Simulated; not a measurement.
Runs of the program on CuAu. It takes space group P4/mmm (No. 123, tetragonal). Conventional cell: a = 2.811 Å, b = 2.811 Å, c = 3.685 Å, α = 90.00°, β = 90.00°, γ = 90.00°. Au (site symmetry 4/mmm) has 8 Cu at 2.71 Å and 4 Au at 2.81 Å as nearest neighbours. Cu (site symmetry 4/mmm) has 8 Au at 2.71 Å and 4 Cu at 2.81 Å as nearest neighbours.

```csv
task,level,cell,cutoff (eV),points for each segment of the path,gap on the mesh (eV),pressure (GPa),relaxed volume (Å³/atom)
single point,r2SCAN0,as given,500,-,none,-0.7,-
single point,HF,as given,420,-,none,(c),-
relaxation of cell and atoms,HSEsol,relaxed,420,-,none,0.0,14.21
relaxation of cell and atoms,HF,relaxed,420,-,none,0.0,17.45
relaxation of cell and atoms,HSE03,relaxed,420,-,none,0.0,14.77
band structure,HSEsol,as given,420,4,none,(b),-
single point,r2SCANh,as given,500,-,none,-0.8,-
band structure,HSE06,as given,420,4,none,(a),-
```

Alike in all rows: potentials or basis built-in PAW; no spin polarisation; k mesh 5 × 5 × 4; smearing fermi-dirac 0.05 eV; the mesh is coarse, so values aren't converged.

**Question.** Estimate the missing entries.

**Answer.** (a) 1.9; (b) -3.7; (c) 20.2.

Caveats: all runs use coarse meshes; the PAW data sets come from PBE, with cores solved anew for the run's functional, which leaves a small shift of forces and pressure; the thresholds are loose for stress (some runs); the plane-wave basis is chosen anew once the cell has moved, so the energies of steps on either side of that aren't comparable (some runs); spin-orbit coupling is left out, which moves the levels of the heavy elements (some runs); so large a pressure means that the cell lies far from this level's equilibrium, or that cutoff or potentials fall short (some runs); the volume moved by over 15 % (some runs); the volume moved by +20 % from the deposited cell, more than functionals usually miss (some runs).

A k mesh can miss the band edges, and the runs leave out spin-orbit coupling on Au.

A gap of «none» marks a metal or a gap under the smearing width.

Timing: 8 timed runs behind this (inputs of 2 atoms) took 13 s to 1.9 min of wall time each (median 31 s), on 2 threads of AMD EPYC 7R13 (Zen 3) or Arm Neoverse V2, plus one NVIDIA H100 GPU for 7 of the runs. Among them: r2SCAN0 single point, 13 s on one NVIDIA H100 GPU, with 2 threads; HF single point, 20 s on one NVIDIA H100 GPU, with 2 threads; HSE06 band structure, 39 s on one NVIDIA H100 GPU, with 2 threads; HF cell relaxation, 1.9 min on one NVIDIA H100 GPU, with 2 threads. The times give a sense of scale, and aren't a controlled comparison. The hosts were shared, so the times are rough. The program was a development build.
